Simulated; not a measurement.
NbIr, 2 atoms in the cell. Symmetry: P4/mmm, No. 123, tetragonal system. The conventional cell has a = 2.850 Å, b = 2.850 Å, c = 3.861 Å, α = 90.00°, β = 90.00°, γ = 90.00°. Ir (site symmetry 4/mmm) is surrounded by 8 Nb at 2.79 Å and 4 Ir at 2.85 Å. Nb (site symmetry 4/mmm) is surrounded by 8 Ir at 2.79 Å and 4 Nb at 2.85 Å. 

| Property | Result |
| --- | --- |
| Program | unnamed code |
| Task | relaxation of cell and atoms |
| Functional | PBE |
| Potentials or basis | built-in PAW |
| Cutoff | 420 eV (not typed: the program's choice for these potentials) |
| k mesh | 9 × 9 × 7 |
| Occupations | fermi-dirac, width 0.05 eV |
| Spin | no spin polarisation |

Potentials or basis: built-in PAW.

The run is started by

```bash
$ dft run input.yaml --threads 2 --pin off --max-ram 5632MiB --backend cpu --events-out ev --progress --plain --runs-dir out
```

Hardware: 2 threads of Arm Neoverse V1, on a shared host.

**Question.** How long does it take, and how much memory?

**Answer.** Wall time 7.1 s on 2 threads of Arm Neoverse V1, on a shared host, peak memory 0.33 GiB. Counts: scf iterations 37, plane waves 633, k points 60, bands 19, ion steps 6.
